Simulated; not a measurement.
# EuAl4 (I4/mmm): a series of runs, part 2 of 2

Earlier steps stand in the parts before.

### Step 6. Single point, PBE, collinear spin, ferromagnetic start

Contents of input.yaml:

```yaml
crystal:
  lattice:
    - [-2.16793605, 2.16793605, 5.59596076]
    - [2.16793605, -2.16793605, 5.59596076]
    - [2.16793605, 2.16793605, -5.59596076]
  atoms:
    - { symbol: Eu, position: [0.0, 0.0, 0.0], spin: 7.0 }
    - { symbol: Al, position: [0.38578186, 0.38578186, 0.0] }
    - { symbol: Al, position: [0.61421814, 0.61421814, 0.0] }
    - { symbol: Al, position: [0.25, 0.75, 0.5] }
    - { symbol: Al, position: [0.75, 0.25, 0.5] }
hamiltonian:
  xc: pbe
  pseudopotentials: { kind: paw }
magnetization:
  spin_polarized: true
  initial_magnetization: 7.0
  spin_locking: { lock_magnetization: hard }
kpoints:
  mp_grid: { grid: [7, 7, 7] }
scf:
  occupations: { method: fermi_dirac, width: 0.05 }
  lower_state_search: "off"
output:
  forces: true
  stress: true
  eigenvalues: true
```

Potentials or basis: built-in PAW.

Run with:

```bash
$ dft run input.yaml --threads 2 --pin off --max-ram 5632MiB --backend cpu --events-out ev --progress --plain --runs-dir out
```

The program printed:

```text
Warning: output.stress: scf.convergence.dr2_threshold = 1e-7 eV (the SCF's general default) is looser than the 5e-10 eV advised for a printed stress (1e-10 eV for each atom of the cell: 5). What an SCF threshold leaves in a stress goes as its square root, and in the free energy as the threshold itself, and one threshold admits the most on a small cell: of the crystals measured, under no hybrid functional and no lock of the moments, on runs that ended without the residual-converged pass, on stresses that held no estimate of that error, the worst erred by over 100 MPa in a component at 1e-7 eV an atom and by under 5 at 1e-10. Set scf.convergence.dr2_threshold to 5e-10 eV or tighter. The threshold is an SCF's pass mark: one that does not reach it within its budget of iterations ends unconverged, or closes short of it on a stop that the run arms, and scf.convergence.dr2_threshold's page says what that costs each kind of run
Warning: RAYON_NUM_THREADS=2 ignored (pool sized by the plan → 2); use --threads N
basis.fft_grid_basis auto: the FFT boxes are laid along the combinations [[1, 0, 1], [0, 1, 1], [0, 0, 1]] of the cell's own vectors, 4.336, 4.336 and 6.381 Å long. The dense box has 30×30×45 points. Along the cell's own vectors, as sized, it would have 45×45×45, 2.25 times as many. Of the 16 symmetry operations that the crystal satisfies within crystal.symmetry.tolerance (time reversal apart; of a slab, those that keep its plane) the dense box along the cell's own vectors carries 16, and the one as laid loses 12 of those. basis.fft_grid_basis: typed keeps the cell's own vectors: state it where this run's energies or levels are differenced outside the engine with another run's, or held beside a run that keeps those vectors.
Engine: dft, aarch64-unknown-linux-gnu
Pseudopotentials: kind: paw
Pseudopotential: Eu, paw, valence charge 17, recommended cutoff 420 eV (normal), Eu.paw
Pseudopotential: Al, paw, valence charge 3, recommended cutoff 420 eV (normal), Al.paw
Functional definition: PBE
  parameter kappa = 0.804
  parameter beta = 0.06672455060314922
  exchange = pbe_x(kappa = kappa, mu = beta*pi^2/3)
  correlation = pbe_c(beta = beta)
Crystal: 5 atoms, lattice volume = 105.203 Å³
Basis set: ecut = 420 eV, 2059 PW (Γ), FFT grids on a1+a3, a2+a3, a3, exchange–correlation on 60×60×90 points (8 copies of the dense FFT grid, shifted against one another)
Bands: 23, of which v1, the nominal top of the filled ones, is band 15 counted from 1 (14 counted from 0)
Symmetry: 16 space group operations
Space group: I4/mmm (ITA 139), of the structure as read, at distance tolerance 4.7e-5 Å
Magnetic group: BNS 139.531 (UNI 1191), of the structure as read, at distance tolerance 4.7e-5 Å
k-points: 40 of 343
Non-local potential: Eu, projectors of the file, l = 0: 3, l = 1: 2, l = 2: 2, l = 3: 3
Non-local potential: Al, projectors of the file, l = 0: 2, l = 1: 2, l = 2: 1
PAW form: soft (Blöchl's): semilocal exchange-correlation on the pseudo side does not see the compensation charge
PAW one-centre angular grid: Eu, 590 points (default); XC on 64 Gauss nodes
PAW one-centre angular grid: Al, 110 points (default); XC on 64 Gauss nodes
Initial density: superposition of atomic densities (chi_scale 0.1, normalization cell)
Starting moments: Σ|m| = 7 μB on 1 of 5 sites
Initial wavefunctions: pseudopotential atomic-orbital guess
Functional: x = pbe(κ = 0.804, μ = 0.2195149727645171), c = pbe(β = 0.06672455060314922)
SCF iter   1: F=—  HF=-10915.808676 eV  |F-HF|=—  |Δ(HF+E_count)|=         —  Δρ=1.92e-1 (↑1.92e-1 ↓1.50e-1)  dr2=2.18e0  dr2_m=2.80e1  M=7.000 μB ∫|m|=7.508 μB  β_m=0.30  ethr=3.10e-3  ⟨swp⟩=6.9  Hψ=10058  notcnv=0
preconditioner: auto → Kerker (q_TF=auto, 2.201 Å⁻¹)  [metal: Δε(μ)=0.013 eV  Ē_g=4.298 eV  σ=0.050 eV  W_gap=0.07  n_scr=14 (ndim 8)  ℏωp=16.6 eV  f_vac=0.000  D(μ)=1.70/eV (n_scr^D=10)]
spin=Collinear: Kerker preconditioning applied to the charge; magnetization (m = ρ↑ − ρ↓) channel mixes plain (no charge-response kernel on spin).
SCF iter   2: F=—  HF=-10916.829890 eV  |F-HF|=—  |Δ(HF+E_count)|=    1.02e0  Δρ=1.07e-1 (↑1.06e-1 ↓1.07e-1)  dr2=3.23e-1  dr2_m=1.08e1  M=7.000 μB ∫|m|=7.264 μB  β_m=0.52  ethr=3.10e-3  ⟨swp⟩=3.5  Hψ=4494  notcnv=0  defer=59
SCF iter   3: F=—  HF=-10919.215323 eV  |F-HF|=—  |Δ(HF+E_count)|=    2.39e0  Δρ=8.21e-2 (↑8.21e-2 ↓2.11e-2)  dr2=3.77e0  dr2_m=2.50e0  M=7.000 μB ∫|m|=7.426 μB  β_m=0.43  ethr=1.11e-3  ⟨swp⟩=4.4  Hψ=6408  notcnv=0  defer=77
SCF iter   4: F=—  HF=-10918.042210 eV  |F-HF|=—  |Δ(HF+E_count)|=    1.17e0  Δρ=2.17e-2 (↑2.17e-2 ↓1.97e-3)  dr2=4.62e-1  dr2_m=1.17e-1  M=7.000 μB ∫|m|=7.299 μB  β_m=0.52  ethr=1.11e-3  ⟨swp⟩=4.5  Hψ=6287  notcnv=0  defer=20
SCF iter   5: F=—  HF=-10917.960007 eV  |F-HF|=—  |Δ(HF+E_count)|=   8.22e-2  Δρ=1.90e-3 (↑1.90e-3 ↓1.60e-3)  dr2=8.08e-3  dr2_m=9.66e-4  M=7.000 μB ∫|m|=7.193 μB  β_m=0.76  ethr=1.11e-3  ⟨swp⟩=3.1  Hψ=3943  notcnv=0  defer=72
SCF iter   6: F=—  HF=-10917.959671 eV  |F-HF|=—  |Δ(HF+E_count)|=   3.36e-4  Δρ=1.17e-3 (↑1.17e-3 ↓6.73e-4)  dr2=2.26e-3  dr2_m=3.19e-4  M=7.000 μB ∫|m|=7.191 μB  β_m=0.88  ethr=2.79e-5  ⟨swp⟩=2.2  Hψ=2603  notcnv=0  defer=138
SCF iter   7: F=—  HF=-10917.959483 eV  |F-HF|=—  |Δ(HF+E_count)|=   1.88e-4  Δρ=2.76e-4 (↑2.76e-4 ↓1.75e-4)  dr2=2.22e-4  dr2_m=1.28e-5  M=7.000 μB ∫|m|=7.182 μB  β_m=0.90  ethr=7.79e-6  ⟨swp⟩=2.3  Hψ=2541  notcnv=0  defer=137
SCF iter   8: F=—  HF=-10917.959469 eV  |F-HF|=—  |Δ(HF+E_count)|=   1.42e-5  Δρ=5.99e-5 (↑5.99e-5 ↓4.74e-5)  dr2=1.29e-5  dr2_m=4.11e-7  M=7.000 μB ∫|m|=7.181 μB  β_m=0.95  ethr=7.67e-7  ⟨swp⟩=1.4  Hψ=1804  notcnv=0  defer=137
SCF iter   9: F=—  HF=-10917.959469 eV  |F-HF|=—  |Δ(HF+E_count)|=   2.74e-7  Δρ=5.05e-5 (↑5.05e-5 ↓8.34e-6)  dr2=2.58e-6  dr2_m=6.78e-7  M=7.000 μB ∫|m|=7.182 μB  β_m=0.92  ethr=4.46e-8  ⟨swp⟩=2.6  Hψ=2578  notcnv=0  defer=137
SCF iter  10: F=—  HF=-10917.959469 eV  |F-HF|=—  |Δ(HF+E_count)|=   1.55e-7  Δρ=1.51e-5 (↑1.51e-5 ↓2.70e-6)  dr2=2.13e-7  dr2_m=6.56e-8  M=7.000 μB ∫|m|=7.181 μB  β_m=0.86  ethr=8.88e-9  ⟨swp⟩=1.0  Hψ=1711  notcnv=0  defer=137
SCF iter  11: F=-10917.959469 eV  HF=-10917.959469 eV  |F-HF|=9.64e-9  |Δ(HF+E_count)|=   1.54e-8  Δρ=3.10e-6 (↑3.10e-6 ↓4.04e-7)  dr2=1.04e-8  dr2_m=2.24e-9  M=7.000 μB ∫|m|=7.181 μB  ethr=3.45e-10  ⟨swp⟩=8.0  Hψ=8341  notcnv=0
SCF 1 converged in 11 iterations: F = -10917.959469 eV  dr2 = 1.04e-8
SCF converged after 11 iterations
Stability checked in part: among states of this total moment the steps that led to this state did not find it unstable. No probe was made; neither looks for a lower state of another moment (fixed_total_moment; see scf.lower_state_search)
Magnetization: 7.0000 μB (18.0000 up, 11.0000 down)
Absolute magnetization: 7.1827 μB (∫|ρ↑−ρ↓|, with the PAW one-centre terms)
Spin contamination: 0.0660 ħ² per cell (⟨S²⟩ above its minimum at these occupations)
Per-site moments (μB) at R_I (Å): [(6.782602361070162, 1.370220233771225), (-0.005828063935298931, 1.0546143787083075), (-0.005828063935298629, 1.0546143787083075), (-0.014327072897372077, 1.092098170422122), (-0.014327072897372044, 1.092098170422122)]
Free energy (F): -10917.959469 eV
Harris-Foulkes:  -10917.959469 eV  (|F-HF|=9.64e-9)
Internal energy: -10917.942821 eV  (E = F + TS)
E sigma→0 (E₀):  -10917.951145 eV
Entropy (-TS):   -0.016647 eV (-3.329 meV/atom)
Fermi energy:    8.540984 (↑ 8.567213, ↓ 8.514755) eV
--- Per-component energies (eV) ---
  E_band       = -4.974474
  E_kinetic    = 443.891029
  E_local      = -2461.726745  (includes V_loc(G=0)·N_el)
  E_nonlocal   = 508.941938
  E_hartree    = 1027.651449
  E_xc         = -336.797700
  E_vxc        = -319.445854  (∫ρ·V_xc dr)
  E_paw        = -8254.293188  (= ΣΔE_a)
  E_vpaw       = -231.943829  (= ΣTr[D̂ρ^β])
  E_aug_tail   = -0.000009  (compensation charges beyond the density's cutoff)
  E_ewald      = -1845.609596
  E_smearing   = -0.016647  (= −TS)
  E_closure    = 0.000000  (closes the sum)
  Σ components = -10917.959469   (vs F -10917.959469, Δ=0.00e0)
--- Forces (eV/Å), atoms counted from 1 ---
  atom   1  Eu    -0.00000000    -0.00000000     0.00000000
  atom   2  Al     0.00000000     0.00000000     0.08229837
  atom   3  Al     0.00000000    -0.00000000    -0.08229837
  atom   4  Al    -0.00000000    -0.00000000     0.00000000
  atom   5  Al     0.00000000     0.00000000     0.00000000
  max |Σ_I F_I| component: 3.47e-18 eV/Å
--- Stress (GPa, compression-positive) ---
        0.317301       0.000000      -0.000000
        0.000000       0.317301       0.000000
        0.000000       0.000000       0.406965
  P = ⅓ Tr σ = 0.3472 GPa (3.472 kbar)
--- Band table (eV; the first three rows and the last of 80) ---
  k-point 0 ↑: bands = ["-32.8380", "-11.6281", "-11.5559", "-11.5559", "-1.0774", "3.7706", "3.8005", "6.1661", "6.1661", "7.1445", "7.6668", "7.8841", "7.8841", "8.0807", "8.0807", "8.0832", "8.0897", "8.3471", "9.0198", "9.2391", "9.2391", "10.9341", "11.6231"]
  k-point 1 ↑: bands = ["-32.8370", "-11.6236", "-11.5753", "-11.5722", "-0.7423", "3.6534", "4.0611", "4.8253", "5.9521", "7.0147", "7.3022", "7.9900", "8.0078", "8.0767", "8.0783", "8.0833", "8.0995", "8.2800", "9.4070", "9.8016", "10.2383", "10.8696", "11.7290"]
  k-point 2 ↑: bands = ["-32.8347", "-11.6140", "-11.6138", "-11.6087", "0.2022", "3.3948", "3.6234", "4.1542", "5.8954", "6.2562", "6.4103", "7.9751", "8.0474", "8.0490", "8.0739", "8.0778", "8.1097", "8.1101", "8.9531", "10.6463", "10.7375", "11.7030", "11.8639"]
  k-point 39 ↓: bands = ["-29.7878", "-9.3713", "-9.3027", "-9.2710", "-0.2253", "1.4756", "4.8621", "6.4134", "7.3249", "7.7380", "8.3910", "9.2409", "9.5739", "10.2323", "10.4647", "10.8144", "11.3262", "11.4545", "12.0798", "12.3693", "12.5734", "12.7907", "12.8352"]
```

Wall time 8.2 s (2 threads of Arm Neoverse V1, shared host); peak memory 0.43 GiB.

What came out:

```yaml
Free_energy: -10917.9595 eV
Pressure: 0.3 GPa
Largest_force: 0.082 eV/Å
Net_moment: 7.00 μB per cell
Absolute_moment: 7.18 μB per cell
Site_moments: Eu +6.78; Al -0.01 μB
```

Forces in eV/Å, atoms in the order of the input:
```
Eu   0.000  0.000  0.000
Al   0.000  0.000  0.082
Al   0.000  0.000 -0.082
Al   0.000  0.000  0.000
Al   0.000  0.000  0.000
```

Caveat: spin-orbit coupling is left out, which moves the levels of the heavy elements; the total moment is fixed, so each spin has its own Fermi level; without U or exact exchange the f levels are misplaced, which can shift volumes; the thresholds are loose for stress.

### Step 7. Overview

| spin | fixed moment (μB) | pressure (GPa) | moment (μB) | largest force (eV/Å) |
| --- | --- | --- | --- | --- |
| collinear, program default start | 0.0 | -2.2 | 0.00 | 0.26 |
| collinear, ferromagnetic start | 1.8 | 3.6 | 1.80 | 0.35 |
| collinear, ferromagnetic start | 3.5 | 1.9 | 3.50 | 0.21 |
| collinear, ferromagnetic start | 5.2 | 0.7 | 5.20 | 0.15 |
| collinear, ferromagnetic start | 7.0 | 0.3 | 7.00 | 0.08 |

Alike in all rows: task single point; level PBE; potentials or basis built-in PAW; cell as given; k mesh 7 × 7 × 7; cutoff (eV) 420; smearing fermi-dirac 0.05 eV.

Caveats: spin-orbit coupling is left out, which moves the levels of the heavy elements; the total moment is fixed, so each spin has its own Fermi level; without U or exact exchange the f levels are misplaced, which can shift volumes; the thresholds are loose for stress.

Total energies depend on the potentials used, so only differences within one code and one set of settings carry meaning.
